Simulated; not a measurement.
The system is NbRh.

```
Rh Nb
1.0
     4.51000    0.00000    0.00000
     0.00000    2.81300    0.00000
     0.00000    0.00000    4.80800
Rh Nb
2 2
Direct
  0.75000 0.50000 0.32800
  0.25000 0.50000 0.67200
  0.75000 0.00000 0.81800
  0.25000 0.00000 0.18200
```

```yaml
Program: an electronic-structure code
Task: single point
Functional: PBEsol
Potentials_or_basis: all-electron LAPW, scalar-relativistic
Cutoff: 254 eV (chosen from the basis error)
Basis_error_allowed: 0.001 eV/atom
k_mesh: 6 × 9 × 6
Occupations: fermi-dirac, width 0.05 eV
Spin: no spin polarisation
```

On this cell: pressure 1.7 GPa; largest force 0.658 eV/Å; band gap on the k mesh none (metal or under the smearing width).

The same run follows on a disturbed copy (atoms moved at random, drawn with an rms of 0.05 Å):

```
Rh Nb
1.0
     4.51000    0.00000    0.00000
     0.00000    2.81300    0.00000
     0.00000    0.00000    4.80800
Rh Nb
2 2
Direct
  0.75471 0.50250 0.33422
  0.24964 0.49646 0.67831
  0.74980 0.98801 0.82400
  0.25429 0.99978 0.18619
```

What changes?

The energy (extrapolated to zero smearing) moves by +1.3 meV/atom; pressure 1.6 GPa; largest force 0.692 eV/Å; band gap on the k mesh none (metal or under the smearing width).

Forces on the atoms (eV/Å):
```
Rh  -0.051 -0.102 -0.682
Rh   0.046 -0.021  0.603
Nb   0.027  0.049 -0.402
Nb  -0.022  0.074  0.482
```

Stress tensor (GPa, compression positive):
```
 1.31 -0.04  0.13
-0.04 -2.18  0.47
 0.13  0.47  5.79
```

Of two timed runs behind this (PBEsol single point; inputs of 4 atoms), the shorter took 61 s of wall time and the longer 4.6 min, on 2 threads of Arm Neoverse V1. Launch command: `dft run input.yaml --threads 2 --pin off --max-ram 8192MiB --backend cpu --events-out ev --progress --plain --runs-dir out`. The hosts were shared, and the program was a development build.
